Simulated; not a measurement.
**ZnSe with Na replacing Zn — gradients around a point defect**

Defect: Na replacing Zn, cell charge -1, 54 atoms; a supercell of ZnSe (zinc blende type, F-43m) built from a COD entry, with the ions relaxed around the defect (PBE).

Space group F-43m (No. 216); a = 17.0028 Å.

| site | Wyckoff | site symmetry | x | y | z |
| --- | --- | --- | --- | --- | --- |
| Na | 4a | -43m | 0.0000 | 0.0000 | 0.0000 |
| Zn2 | 48h | ..m | 0.1670 | 0.9985 | 0.1670 |
| Zn5 | 16e | .3m | 0.3331 | 0.8331 | 0.1669 |
| Zn9 | 16e | .3m | 0.6664 | 0.6664 | 0.3336 |
| Zn15 | 24f | 2.mm | 0.5000 | 0.6674 | 0.5000 |
| Se28 | 16e | .3m | 0.0889 | 0.9111 | 0.0889 |
| Se29 | 24g | 2.mm | 0.2500 | 0.9167 | 0.2500 |
| Se33 | 48h | ..m | 0.5835 | 0.7504 | 0.4165 |
| Se41 | 16e | .3m | 0.4166 | 0.5834 | 0.4166 |
| Se54 | 4c | -43m | 0.7500 | 0.2500 | 0.7500 |

One atom of each set is listed; the run and its k-mesh use a cell of 54 atoms with edges of 12.02, 12.02, 12.02 Å.

Method: Kohn–Sham DFT, PBE, plane waves and PAW (field gradients read without the response of the frozen cores, which leaves them typically 4 to 6 % off), scalar-relativistic, 420 eV cutoff, Γ-centred 3×3×3 k-points, Fermi–Dirac smearing 0.01 eV, cell charge -1.

V_zz is the principal component of the electric field gradient with the largest magnitude, η = (V_xx − V_yy)/V_zz and C_Q = eQV_zz/h.

Moments used: Q(23Na) = 104.0 mb; Q(67Zn) = 122.0 mb. A dash for C_Q marks nuclei without such a moment.

**Question.** What gradients do the nuclei at and around the defect feel?

**Answer.** The run is not spin-polarised.

```tsv
site	atoms alike	distance (Å)	V_zz (10²¹ V/m²)	η	C_Q (MHz)
Na	1	0.00	0.00	–	0
Se28	4	2.62	-20.5	0.00	–
Zn2	12	4.02	1.59	0.95	4.70
Se33	12	4.69	0.74	0.39	–
Zn15	6	5.65	-0.28	0.93	-0.834
Se29	6	6.18	-3.46	0.13	–
Zn9	4	6.94	0.33	0.00	0.961
Zn5	4	6.94	0.33	0.00	0.984
Se41	4	7.36	-0.24	0.00	–
Se54	1	7.36	0.00	–	–
```

In the pure host every site is cubic and has no gradient, so all of these come from the defect and its images.

The impurity has 4 Se at 2.62 Å.

The defect repeats with the cell of 54 atoms, so it feels its images. Se29, Zn9, Zn5, Se41 and Se54 lie about as near to a second image as to the first, so V_zz and η there (zeros too) aren't those beside a lone defect. The relaxation keeps the site symmetry -43m of the start, so the impurity can't leave its site; a start off the site could end lower. A uniform background compensates the cell's charge. Where η is near 1 the sign of V_zz means little.

Time and hardware: the run behind this (54 atoms in its input) needed 96 s of wall time on 4 threads of AMD EPYC 9R45 (Zen 5), with a peak memory of 5.5 GiB. Launch command: `dft run input.yaml --threads 4 --pin off --max-ram 8192MiB --backend cpu --events-out ev --progress --plain --runs-dir out`. The machine was shared, so the time is rough. The program was a development build.
